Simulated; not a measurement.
BeH2O2, one structure, two calculations

Cell: a COD entry whose atoms were relaxed with PBE, the cell held.

```
Be H O
1.0
     4.53360    0.00000    0.00000
     0.00000    4.62550    0.00000
     0.00000    0.00000    7.03840
Be H O
4 8 8
Cartesian
  0.1930 3.2039 4.4060
  2.0738 1.4216 0.8868
  2.4598 3.7343 2.6324
  4.3406 0.8912 6.1516
  1.2529 0.4181 4.0752
  1.0139 4.2074 0.5560
  3.5197 1.8946 2.9632
  3.2807 2.7309 6.4824
  1.6010 1.9028 5.5265
  0.6658 2.7227 2.0073
  3.8678 0.4099 1.5119
  2.9326 4.2156 5.0311
  0.7777 0.5269 0.3965
  1.4891 4.0986 3.9157
  3.0445 1.7858 6.6419
  3.7559 2.8397 3.1227
  0.7080 1.8246 5.1101
  1.5588 2.8009 1.5909
  2.9748 0.4882 1.9283
  3.8256 4.1373 5.4475
```

Atoms are numbered from 1 in the order listed; like atoms form one site, named after its first atom.

First run. The numbers come from a DFT calculation (PBE, plane waves and PAW, scalar-relativistic, 420 eV cutoff, Γ-centred 5×5×3 k-points, Fermi–Dirac smearing 0.02 eV).

```
site  atom  V_zz (10²¹ V/m²)     η
  Be     1             0.064  0.78
  H5     5              3.38  0.05
  H9     9              3.32  0.05
 O13    13              9.97  0.53
 O17    17              9.86  0.50
```

Second run. The same atoms and settings, except that the functional is LDA.

Problem. What does the second run give?

Solution. 

```json
{"site": "Be", "atom": "1", "V_zz": "0.062", "η": "0.81", "change of V_zz": "0.00"}
{"site": "H5", "atom": "5", "V_zz": "3.43", "η": "0.05", "change of V_zz": "+0.05"}
{"site": "H9", "atom": "9", "V_zz": "3.38", "η": "0.04", "change of V_zz": "+0.06"}
{"site": "O13", "atom": "13", "V_zz": "9.18", "η": "0.54", "change of V_zz": "-0.79"}
{"site": "O17", "atom": "17", "V_zz": "9.08", "η": "0.50", "change of V_zz": "-0.78"}
```

The largest change of V_zz is on O13, from 9.97 to 9.18. In per cent, |V_zz| changes by +2 on H, -8 on O (all sites that start above 0.5).

For the second run: At this cell the LDA pressure is -5 GPa, so with LDA the cell would shrink if it were relaxed. The largest force is 0.5 eV/Å, so the atoms aren't at the calculated equilibrium and relaxing them would move these values.

Timing: of two timed runs behind this (inputs of 20 atoms), the shorter needed 20 s of wall time and the longer 80 s, on one thread of Arm Neoverse V1. Launch command: `dft run input.yaml --threads 1 --pin off --max-ram 2560MiB --backend cpu --events-out ev --progress --plain --runs-dir out`. The hosts were shared, so the times are rough. The program was a development build.
